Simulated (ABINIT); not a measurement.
The system is SnAu (Yuanjiangite).

```
Au Sn
1.0
     4.31400    0.00000    0.00000
    -2.15700    3.73603    0.00000
     0.00000    0.00000    5.51200
Au Sn
2 2
Direct
  0.00000 0.00000 0.50000
  0.00000 0.00000 0.00000
  0.66667 0.33333 0.75000
  0.33333 0.66667 0.25000
```

Base run:

| Item | Value |
| --- | --- |
| Program | ABINIT 10.8.3 (patched build) |
| Functional | PBEsol |
| Potentials or basis | JTH PAW PBE v2.0 |
| Cutoff | 680 eV |
| k mesh | 6 × 6 × 4 |
| Occupations | fermi-dirac, width 0.05 eV |
| Spin | no spin polarisation |

Its results: band gap on the k mesh none (metal or under the smearing width); pressure 1.3 GPa.

The run is repeated on the same cell with these changes: functional from PBEsol to PBE. What comes out?

Band gap on the k mesh none (metal or under the smearing width); pressure 6.3 GPa.

PBE binds less tightly than PBEsol, so the same cell stands under more pressure.

Caveats: the PAW data sets were made with another functional, which shifts forces and pressure a little (some runs).

Wall times with 4 atoms in the input: PBE single point, 3.3 min; PBEsol single point, 4.5 min. They ran on one thread of Arm Neoverse V1. Launch command: `abinit run.abi > log 2>&1`. Each time covers all that its run computed. The hosts were shared, so the times are rough.
